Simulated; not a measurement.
Crystal: MgTe.

```xyz
2
Lattice="0.0000 2.9724 2.9724 2.9724 0.0000 2.9724 2.9724 2.9724 0.0000" Properties=species:S:1:pos:R:3 pbc="T T T"
Te    2.9724    2.9724    2.9724
Mg    0.0000    0.0000    0.0000
```

The cell comes from a database or a generator and needn't be the stable form of this composition.

- Program: an electronic-structure code
- Task: relaxation of cell and atoms
- Functional: LDA
- Potentials or basis: built-in PAW
- Cutoff: 420 eV (not typed: the program's choice for these potentials)
- k mesh: 8 × 8 × 8
- Occupations: fermi-dirac, width 0.05 eV
- Spin: no spin polarisation

At the start: volume 26.26 Å³/atom.

Where does the relaxation end?

It ends after 5 steps and the volume is 24.98 Å³/atom (-4.9 %); space group Fm-3m (No. 225, to 0.05 Å).

Step by step:
| step | energy change (eV) | largest force (eV/Å) | volume (Å³) |
| --- | --- | --- | --- |
| 1 | 0.0000 | 0.0000 | 52.52 |
| 2 | -0.0184 | 0.0000 | 49.14 |
| 3 | -0.0205 | 0.0000 | 50.02 |
| 4 | -0.0205 | 0.0000 | 49.95 |
| 5 | -0.0201 | 0.0000 | 49.95 |

Final structure:
```yaml
crystal:
  lattice:
    - [0.00000, 2.92305, 2.92305]
    - [2.92305, 0.00000, 2.92305]
    - [2.92305, 2.92305, 0.00000]
  atoms:
    - { symbol: Te, position: [0.50000, 0.50000, 0.50000] }
    - { symbol: Mg, position: [0.00000, 0.00000, 0.00000] }
```

Caveat: the plane-wave basis is chosen anew once the cell has moved, so the energies of steps on either side of that aren't comparable; the PAW data sets come from PBE, with cores solved anew for the run's functional, which leaves a small shift of forces and pressure.

Run time: the LDA cell relaxation behind this (2 atoms in its input) took 1.5 s on 2 threads of AMD EPYC 9R45 (Zen 5), with a peak memory of 0.39 GiB. Command: `dft run input.yaml --threads 2 --pin off --max-ram 5632MiB --backend cpu --events-out ev --progress --plain --runs-dir out`. The host was shared with other jobs. The program was a development build.
